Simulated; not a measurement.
Crystal: EuGe3Ir.

```
CELL_PARAMETERS angstrom
-2.23615 2.23615 5.06737
2.23615 -2.23615 5.06737
2.23615 2.23615 -5.06737
ATOMIC_POSITIONS crystal
Ir 0.34772 0.34772 0.00000
Eu 0.00035 0.00035 0.00000
Ge 0.58438 0.58438 0.00000
Ge 0.74508 0.24508 0.50000
Ge 0.24508 0.74508 0.50000
```

The cell is a database's computed one.

```yaml
Program: an electronic-structure code
Task: relaxation of cell and atoms
Functional: PBEsol
Potentials_or_basis: built-in PAW
Cutoff: "420 eV (not typed: the program's choice for these potentials)"
k_mesh: 8 × 8 × 8
Occupations: fermi-dirac, width 0.05 eV
Spin: collinear spin, ferromagnetic start
Starting_moments: "[0.6, 7.0, 0.0, 0.0, 0.0] μB"
```

At the start: volume 20.27 Å³/atom.

Q: Where does the relaxation end?

A: It ends after 6 steps and the volume is 19.26 Å³/atom (-5.0 %); space group I4mm (No. 107, to 0.05 Å); moment 6.71 μB per cell.

Step by step:
```csv
step,energy change (eV),largest force (eV/Å),volume (Å³)
1,0.0000,0.1427,101.36
2,-0.0699,0.0508,94.32
3,-0.0831,0.0129,96.49
4,-0.0833,0.0048,96.37
5,-0.0833,0.0007,96.29
6,-0.0815,0.0007,96.29
```

Final structure:
```yaml
crystal:
  lattice:
    - [-2.19380, 2.19380, 5.00204]
    - [2.19380, -2.19380, 5.00204]
    - [2.19380, 2.19380, -5.00204]
  atoms:
    - { symbol: Ir, position: [0.34856, 0.34856, 0.00000] }
    - { symbol: Eu, position: [0.00249, 0.00249, 0.00000] }
    - { symbol: Ge, position: [0.58564, 0.58564, 0.00000] }
    - { symbol: Ge, position: [0.74296, 0.24296, 0.50000] }
    - { symbol: Ge, position: [0.24296, 0.74296, 0.50000] }
```

Caveat: the plane-wave basis is chosen anew once the cell has moved, so the energies of steps on either side of that aren't comparable; without U or exact exchange the f levels are misplaced, which can close gaps and shift moments and volumes; the PAW data sets come from PBE, with cores solved anew for the run's functional, which leaves a small shift of forces and pressure.

Cost: the PBEsol cell relaxation behind this (5 atoms in its input) took 4.7 min of wall time on 2 threads of AMD EPYC 7R43 (Zen 3), with a peak memory of 0.83 GiB. Command: `dft run input.yaml --threads 2 --pin off --max-ram 5632MiB --backend cpu --events-out ev --progress --plain --runs-dir out`. The host was shared with other jobs. The program was a development build.
